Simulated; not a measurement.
## Co: the effect of functional

Crystal: Co.

```xyz
4
Lattice="2.4869 0.0000 0.0000 -1.2435 2.1537 0.0000 0.0000 0.0000 8.1418" Properties=species:S:1:pos:R:3 pbc="T T T"
Co    1.2435    0.7179    6.1063
Co    0.0000    0.0000    4.0709
Co    0.0000    1.4358    2.0354
Co    0.0000    0.0000    0.0000
```

The cell isn't the ideal one: volume scaled by 1.02.

Alike in all runs:

| Item | Value |
| --- | --- |
| Program | unnamed code |
| Task | single point |
| Potentials or basis | all-electron LAPW, scalar-relativistic |
| Cutoff | 286 eV (chosen from the basis error) |
| Basis error allowed | 0.002 eV/atom |
| k mesh | 12 × 12 × 4 |
| Occupations | fermi-dirac, width 0.05 eV |
| Spin | collinear spin, ferromagnetic start |
| Starting moments | [2.0, 2.0, 2.0, 2.0] μB |

| functional | pressure (GPa) | moment (μB) |
| --- | --- | --- |
| LDA | -18.2 | 6.48 |
| PBEsol | -9.8 | 6.66 |
| r2SCAN | ? | ? |

Q: What does the run with functional r2SCAN give?

A: Pressure -4.4 GPa; moment 7.09 μB.

Runs at the PBE level aren't shown here.

Wall-clock times with 4 atoms in the input: LDA single point, 22 s; PBEsol single point, 24 s; r2SCAN single point, 41 s. They ran on 4 threads of Intel Xeon Platinum 8375C (Ice Lake). The times give a sense of scale, and aren't a controlled comparison. The hosts were shared with other jobs. The program was a development build.
